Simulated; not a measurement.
**17O NMR of the central transition in WO3**

Cell: a COD entry, ions relaxed with PBE at fixed cell.

```
W O
1.0
     5.30310    0.00000    0.00000
     0.00000    5.30310    0.00000
     0.00000    0.00000    3.93480
W O
2 6
Cartesian
  2.6515 0.0000 3.6668
  0.0000 2.6515 0.2680
  1.3258 3.9773 0.0000
  3.9773 3.9773 0.0000
  3.9773 1.3258 0.0000
  1.3258 1.3258 0.0000
  2.6515 0.0000 1.9118
  0.0000 2.6515 2.0230
```

Atoms are numbered from 1 in the order listed; like atoms form one site, named after its first atom.

Level of theory: DFT, PBE, plane waves and PAW (field gradients read without the response of the frozen cores, which leaves them typically 4 to 6 % off), scalar-relativistic, 420 eV cutoff, Γ-centred 4×4×5 k-points, Fermi–Dirac smearing 0.02 eV.

17O has I = 5/2 and Q = -25.58 mb (Pyykkö 2018); at 18.8 T its Larmor frequency is ν₀ = 108.6 MHz. Only the quadrupole interaction is simulated: positions count from each site's isotropic chemical shift, and J coupling is left out, as are shift anisotropy and dipolar coupling, which fast spinning averages.

**Question.** Give C_Q, η, the quadrupolar product P_Q = |C_Q|(1 + η²/3)^½, the second-order isotropic shift and the breadth of the pattern (fast magic-angle spinning) for each O site.

**Answer.** 

```csv
site,first shell,C_Q (MHz),η,P_Q (MHz),δ_QIS (ppm),breadth (kHz)
O3,"2 W at 1.89 Å, angle 180°",-3.04,0.30,3.09,-4.85,1.21
O7,"2 W at 1.76–2.18 Å, angle 180°",-1.12,0.00,1.12,-0.635,0.148
```

δ_QIS = −(ν_Q²/30ν₀²)[I(I+1) − 3/4](1 + η²/3) × 10⁶ ppm with ν_Q = 3|C_Q|/[2I(2I−1)]; it falls as 1/B₀² in ppm, and the breadth as 1/B₀ in kHz.

An axis of threefold or higher order runs through O7, so V_zz lies along it and η is zero.

At this cell the PBE pressure is 6 GPa, so with PBE the cell would grow if it were relaxed. Without spin–orbit coupling the gradients at and beside W can be off by some per cent, at some sites by more.

The run behind this (8 atoms in its input) took 8.1 s on one thread of AMD EPYC 9R14 (Zen 4), with a peak memory of 0.44 GiB. Command: `dft run input.yaml --threads 1 --pin off --max-ram 3072MiB --backend cpu --events-out ev --progress --plain --runs-dir out`. The host was shared, so the time is rough. The program was a development build.
